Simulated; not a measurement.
SnPt:

```
CELL_PARAMETERS angstrom
4.10140 0.00000 0.00000
-2.05070 3.55192 0.00000
0.00000 0.00000 5.44050
ATOMIC_POSITIONS crystal
Pt 0.00000 0.00000 0.50000
Pt 0.00000 0.00000 0.00000
Sn 0.66667 0.33333 0.75000
Sn 0.33333 0.66667 0.25000
```

Base run:

- Program: an electronic-structure code
- Functional: BLYP
- Potentials or basis: built-in PAW
- Cutoff: 420 eV
- Density cutoff: 1680 eV
- k mesh: 8 × 8 × 5
- Occupations: fermi-dirac, width 0.05 eV
- Spin: no spin polarisation

Its results: band gap on the k mesh none (metal or under the smearing width); pressure 15.9 GPa.

Question: After a change of settings the same cell gave: band gap on the k mesh none (metal or under the smearing width); pressure 1.6 GPa. Which change was it?
A. functional from BLYP to r2SCAN; cutoff from 420 eV to 500 eV; density cutoff from 1680 eV to 2000 eV
B. functional from BLYP to PBEsol
C. functional from BLYP to LDA

Answer: B.

PBEsol binds more tightly than BLYP, so the same cell stands under less pressure.

Caveats: the PAW data sets come from PBE, with cores solved anew for the run's functional, which leaves a small shift of forces and pressure; the potentials were made for another functional, which shifts forces and pressure (some runs); so large a pressure means that the cell lies far from this level's equilibrium, or that cutoff or potentials fall short (some runs).

Not every run made on this cell is shown here.

Run times: 6 timed runs behind this (inputs of 4 atoms) needed 9.3 s to 5.4 min of wall time each (median 14 s), on 1 to 2 threads of Intel Xeon at 2.3 GHz or Intel Xeon at 2.7 GHz. For example: PBEsol band structure, 9.3 s on one thread; r2SCAN band structure, 18 s on one thread. The times give a sense of scale, and aren't a controlled comparison. The hosts were shared with other jobs. The program was a development build.
